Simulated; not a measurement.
# Nuclear-site quantities of NbRu as the cell is scaled

```
CELL_PARAMETERS angstrom
3.18649 0.00000 0.00000
0.00000 3.18649 0.00000
0.00000 0.00000 3.18649
ATOMIC_POSITIONS crystal
Nb 0.00000 0.00000 0.00000
Ru 0.50000 0.50000 0.50000
```

Atoms are numbered in the order listed.

The conventional cell has a = 3.186 Å, b = 3.186 Å, c = 3.186 Å, α = 90.00°, β = 90.00°, γ = 90.00°. Nb (atom 1) has 8 Ru at 2.76 Å as nearest neighbours. Ru (atom 2) has 8 Nb at 2.76 Å as nearest neighbours.

The cell is the one relaxed in the Materials Project (mp-11516), not relaxed further here; entries there can be hypothetical.

Spin polarisation is left out, and whether a magnetic state lies lower isn't shown here.

Level of theory: DFT, PBEsol, all-electron PAW with datasets made for the crystal, scalar-relativistic.

Numerical set-up: a Γ-centred 10×10×10 k mesh, Fermi–Dirac smearing of 0.03 eV, cutoff 260 eV (chosen by the program for this cell), no spin polarisation.

The contact density is the mean electron density over the nuclear volume; its changes set Mössbauer isomer shifts. Changes below are taken from the unscaled cell, where it is 540106 e/Å³ at Nb1, 718410 e/Å³ at Ru2.

```tsv
V/V(cell)	P (GPa)	Δρ(0) Nb1 (e/Å³)	Δρ(0) Ru2 (e/Å³)
0.9500	1.8	?	3.99
1.0000	-10.3	0.00	0.00
1.0500	-19.4	?	?
```

(1) What belongs in the row "1.0500", column "Δρ(0) Nb1 (e/Å³)"?

(2) What belongs in the row "1.0500", column "Δρ(0) Ru2 (e/Å³)"?

(3) What belongs in the row "0.9500", column "Δρ(0) Nb1 (e/Å³)"?

The datasets are made afresh for each cell, so very small changes are uncertain.

Results:

(1) -1.97.

(2) -3.75.

(3) 2.09.

Run times: 3 timed runs behind this (inputs of 2 atoms) took 11 to 17 s of wall time each, on one thread of Arm Neoverse V1. Launch command: `dft run input.yaml --threads 1 --pin off --max-ram 2048MiB --backend cpu --events-out ev --progress --plain --runs-dir out`. The hosts were shared, so the times are rough. The program was a development build.
